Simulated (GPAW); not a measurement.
## TiZn in GPAW: convergence with density grid spacing (A)

Input of the first run (density grid spacing (A) 0.24); the others differ in this setting and in those tied to it:

run.py

```python
from ase.dft.bandgap import bandgap
from ase.io import read, write
from ase.units import GPa
from gpaw import GPAW, PW

atoms = read('POSCAR')

calc = GPAW(mode=PW(600),
            h=0.24,
            xc='PBE',
            kpts={'size': (9, 9, 9), 'gamma': True},
            occupations={'name': 'fermi-dirac', 'width': 0.05},
            nbands=23,
            convergence={'density': 1e-05, 'energy': 1e-05},
            maxiter=100,
            txt='gpaw.txt')
atoms.calc = calc
energy = atoms.get_potential_energy()
forces = atoms.get_forces()
stress = atoms.get_stress()
calc.write('gs.gpw')
write('result.traj', atoms)
print(f'Energy: {energy:.6f} eV')
print('Forces (eV/A):')
print(forces.round(4))
print('Stress (GPa):', (stress / GPa).round(3))
print('Fermi level:', round(calc.get_fermi_level(), 4), 'eV')
print(f'Gap: {bandgap(calc)[0]:.4f} eV, direct: {bandgap(calc, direct=True)[0]:.4f} eV')
```

File POSCAR:

```
TiZn
1.0
    3.1237475700      0.0000000000      0.0000000000
    0.0000000000      3.1237475700      0.0000000000
    0.0000000000      0.0000000000      3.1237475700
Zn Ti
1 1
Direct
    0.0000000000      0.0000000000      0.0000000000
    0.5000000000      0.5000000000      0.5000000000
```

Potentials or basis: GPAW PAW data sets (gpaw-data 1.2.1), pw.

The run is started by

```console
$ OMP_NUM_THREADS=1 python run.py
```

The cell comes from a database or a generator and needn't be the stable form of this composition.

Hardware: 1 thread of Arm Neoverse V1, on a shared host.

| density grid spacing (A) | energy less the tightest run, at zero smearing (meV/atom) | pressure (GPa) | SCF cycles | CPU time (s) | peak memory (GiB) |
| --- | --- | --- | --- | --- | --- |
| 0.24 | 0.66 | 2.02 | 11 | 13 | 0.15 |
| 0.2 | 0.17 | 2.11 | 11 | 14 | 0.15 |
| 0.17 | 0.08 | 2.10 | 11 | 17 | 0.15 |
| 0.15 | 0.06 | 2.10 | 11 | 26 | 0.16 |
| 0.13 | 0.03 | 2.10 | 11 | 28 | 0.18 |
| 0.11 | 0.01 | 2.10 | 11 | 52 | 0.21 |
| 0.09 | 0.00 | 2.10 | 11 | 84 | 0.26 |

Against the tightest run, the energy stays within 1 meV/atom from 0.24 on; the pressure stays within 0.1 GPa from 0.24 on. The tightest run that finished is the yardstick and may itself not be fully converged.

Caveat, for the tightest run too: an odd mesh through Γ misses points on the zone boundary, where band edges often lie.
